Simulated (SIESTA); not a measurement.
# Moving the functional in SiO2

```
Si O
1.0
     4.91497    0.00000    0.00000
    -2.45748    4.25649    0.00000
     0.00000    0.00000    5.43130
Si O
3 6
Direct
  0.46891 0.00000 0.33333
  0.00000 0.46891 0.66667
  0.53109 0.53109 0.00000
  0.85583 0.58661 0.88178
  0.73078 0.14417 0.54844
  0.41339 0.26922 0.21511
  0.14417 0.73078 0.45156
  0.58661 0.85583 0.11822
  0.26922 0.41339 0.78489
```

The cell comes from a database or a generator and needn't be the stable form of this composition.

Kept alike: task band structure; k mesh 6 × 6 × 5; occupations fermi-dirac, width 0.05 eV; no spin polarisation. Program: SIESTA, potentials by row: files PseudoDojo sr-lda-0.4.1-standard, DZP (energy shift 0.003 Ry) (LDA); files PseudoDojo sr-pbe-0.4.1-standard, DZP (energy shift 0.003 Ry) (PBE); files PseudoDojo sr-pbesol-0.4.1-standard, DZP (energy shift 0.003 Ry) (PBEsol). The mesh is that of the run's cell of 9 atoms. No spin-orbit coupling.

| run | band gap (eV) | pressure (GPa) |
| --- | --- | --- |
| A | 6.033 | 7.67 |
| B | 5.933 | 4.49 |
| C | 5.883 | -0.89 |

Pressure is positive in compression. Gaps are the smaller of the mesh's and the band path's.

The runs differ in the functional (and the potentials named above) alone: LDA; PBE; PBEsol. Which run is which?

Run A is PBE; run B is PBEsol; run C is LDA. The band gap runs from 5.883 (LDA) to 6.033 eV (PBE). From PBE: LDA -0.150; PBEsol -0.100. The pressure runs from -0.89 (LDA) to 7.67 GPa (PBE). From PBE: LDA -8.56; PBEsol -3.18.

Wall-clock times with 9 atoms in the input: LDA band structure, 1.9 min; PBE band structure, 2 min; PBEsol band structure, 2 min. They ran on one thread of Arm Neoverse V1. Launch command of the longest: `siesta SiO2.fdf > SiO2.out 2>&1`. Each time covers all that its run computed. The hosts were shared, so the times are rough.
